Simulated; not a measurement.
# Does relaxation matter for the field gradients of WO3 with Sb replacing W?

Start: a supercell of WO3 (space group P4/nmm) built from a COD entry, with all atoms left at the host's positions.

```cif
data_SbW7O24
_symmetry_space_group_name_H-M 'I4mm'
_symmetry_Int_Tables_number 107
_cell_length_a 10.6062
_cell_length_b 10.6062
_cell_length_c 7.8696
_cell_angle_alpha 90.000
_cell_angle_beta 90.000
_cell_angle_gamma 90.000
loop_
_atom_site_label
_atom_site_type_symbol
_atom_site_symmetry_multiplicity
_atom_site_Wyckoff_symbol
_atom_site_fract_x
_atom_site_fract_y
_atom_site_fract_z
Sb Sb 2 a 0.5000 0.5000 0.2832
W2 W 2 a 0.0000 0.0000 0.2832
W3 W 4 b 0.5000 0.0000 0.2832
W5 W 8 c 0.2500 0.2500 0.7168
O9 O 16 e 0.3750 0.1250 0.7500
O11 O 8 c 0.8750 0.1250 0.2500
O12 O 8 c 0.3750 0.6250 0.2500
O25 O 2 a 0.5000 0.5000 0.5030
O26 O 2 a 0.5000 0.5000 0.0030
O27 O 4 b 0.5000 0.0000 0.5030
O29 O 8 c 0.2500 0.2500 0.4970
```

One atom of each set is listed; the run and its k-mesh use a cell of 32 atoms with edges of 8.47, 8.47, 8.47 Å.

Level of theory: DFT, PBE, plane waves and PAW, scalar-relativistic, 420 eV cutoff, Γ-centred 3×3×3 k-points, Fermi–Dirac smearing 0.01 eV, cell charge -1.

The largest force at the start is 7.1 eV/Å. Relaxing the ions at fixed cell moves them by 0.158 Å at most (atom 2, W) and 0.052 Å rms.

```tsv
site	moved (Å)	first shell before	first shell after	V_zz before (10²¹ V/m²)	η before
Sb	0.144	6 O at 1.73–2.21 Å	6 O at 1.92–2.10 Å	-8.26	0.00
W2	0.158	6 O at 1.73–2.21 Å	6 O at 1.85–1.95 Å	12.96	0.00
W3	0.016	6 O at 1.73–2.21 Å	6 O at 1.76–2.17 Å	22.2	0.02
W5	0.009	6 O at 1.73–2.21 Å	6 O at 1.76–2.18 Å	19.66	0.14
O11	0.045	2 W at 1.89 Å, angle 180°	2 W at 1.88–1.90 Å, angle 173°	4.66	0.49
O12	0.046	1 Sb at 1.89 Å, 1 W at 1.89 Å, angle 180°	1 W at 1.84 Å, 1 Sb at 1.92 Å, angle 177°	8.92	0.19
O25	0.097	1 Sb at 1.73 Å, 1 W at 2.21 Å, angle 180°	1 W at 1.95 Å, 1 Sb at 1.97 Å, angle 180°	11.69	0.00
O26	0.039	1 W at 1.73 Å, 1 Sb at 2.21 Å, angle 180°	1 W at 1.85 Å, 1 Sb at 2.10 Å, angle 180°	2.23	0.00
O27	0.046	2 W at 1.73–2.21 Å, angle 180°	2 W at 1.76–2.17 Å, angle 180°	1.46	0.01
O29	0.043	2 W at 1.73–2.21 Å, angle 180°	2 W at 1.76–2.18 Å, angle 178°	-1.58	0.91
```

Question: What are V_zz and η after the relaxation?

Answer: 

```tsv
site	V_zz after	η after	change of V_zz
Sb	7.99	0.00	+16.25
W2	1.19	0.00	-11.77
W3	22.4	0.12	+0.20
W5	21.3	0.88	+1.65
O11	4.07	0.62	-0.59
O12	9.19	0.16	+0.27
O25	10.75	0.00	-0.94
O26	6.93	0.00	+4.70
O27	2.02	0.05	+0.56
O29	-2.22	0.88	-0.64
```

The largest change of V_zz is on Sb, from -8.26 to 7.99. Where |V_zz| stays above 0.1, η moves most on W5, from 0.14 to 0.88. V_zz changes sign on Sb (same axis). The table leaves out 1 of the 11 sites, with |V_zz| up to 4.98; their tensors move by 0.35 at most along any direction. The statements above cover all sites. The host's own positions weren't relaxed first, so part of the change far from the defect can be the host's relaxation.

The defect repeats with the cell of 32 atoms, so it feels its images: sites between two images don't show the values beside a lone defect, and zeros or small values of η there can come from the images' arrangement. O and W carry a gradient in the pure host already, so the values there aren't the defect's effect alone. A uniform background compensates the cell's charge. Without spin–orbit coupling the gradients at and beside W can be off by some per cent, at some sites by more. With these PAW files V_zz is typically within 2 to 3 % of all-electron values, but misses above 10 % occur on Sb.
Before: Forces reach 1.2 eV/Å even beyond 5.5 Å from the defect, so the host's positions may themselves be off equilibrium. The cell keeps the host's lattice, where the PBE pressure is 9 GPa (in a charged cell this depends on the convention for the mean potential). The neighbours have not yet relaxed around the defect (largest force 7.1 eV/Å), so the values at and beside it are those of a strained start, not of the defect in a real crystal.
After: The relaxation keeps the site symmetry 4mm of the start, so the impurity can move only along its axis; a start off the site could end lower. The cell keeps the host's lattice, where the PBE pressure is 6 GPa (in a charged cell this depends on the convention for the mean potential).

Run times: of two timed runs behind this (inputs of 32 atoms), the shorter took 25 s of wall time and the longer 1.8 min, on one thread of AMD EPYC 9B45 (Zen 5). Launch command: `dft run input.yaml --threads 1 --pin off --max-ram 3072MiB --backend cpu --events-out ev --progress --plain --runs-dir out`. The machines were shared, and the program was a development build.
